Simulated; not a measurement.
**CaS: what symmetry allows forces and stress to be**

```
Ca S
1.0
    -0.10639    2.84971    2.84971
     2.97167   -0.05777    2.80109
     2.97167    2.80109   -0.05777
Ca S
1 1
Cartesian
  0.0000 -0.0427 0.0427
  2.9185 2.8392 2.7539
```

All numbers below come from an electronic-structure code, DFT PBEsol, scalar-relativistic, plane waves, PAW.

Settings: cutoff 420 eV, Γ-centred mesh 8×8×8 on the computed 2-atom cell, Gaussian smearing of 0.02 eV; no spin polarisation.

This distorted cell has space group C2, with 2 operations.

Without a calculation: in which directions can each atom feel a force?

A force must be left unchanged by every operation that keeps its atom in place, so it lies in the space that those operations leave fixed. Atoms that the group maps onto each other feel forces of one size.
| atom | site symmetry | operations at the site | equivalent to atom | allowed force (Cartesian) |
| --- | --- | --- | --- | --- |
| Ca1 | 2 | 2 | 1 | along (0.00, 0.71, -0.71) |
| S2 | 2 | 2 | 2 | along (0.00, 0.71, -0.71) |

That leaves 2 independent force components of 6, tied by 1 condition that the forces sum to zero, so 1 remains. A relaxation in this cell that keeps the symmetry moves the atoms in these directions alone.

And the stress tensor?

It must be invariant under the point group, which leaves 4 independent components: yy = zz, xz = xy.

Do the computed values obey this?

Yes. Forces (eV/Å):
```
Ca1  0.000  0.255 -0.255
S2   0.000 -0.255  0.255
```

Stress (GPa, compression positive, xx yy zz yz xz xy): -6.79 -2.96 -2.96 0.12 1.09 1.09. The program imposes the same operations on density, forces and stress, so this confirms the analysis and is no independent test of the calculation.

The PBEsol single point behind this (2 atoms in its input) took 4 s of wall time on one thread (processor not recorded). The command was `dft run input.yaml --threads 1 --pin off --max-ram 1331MiB --backend cpu --events-out ev --progress --plain --runs-dir out`. The program was a development build.
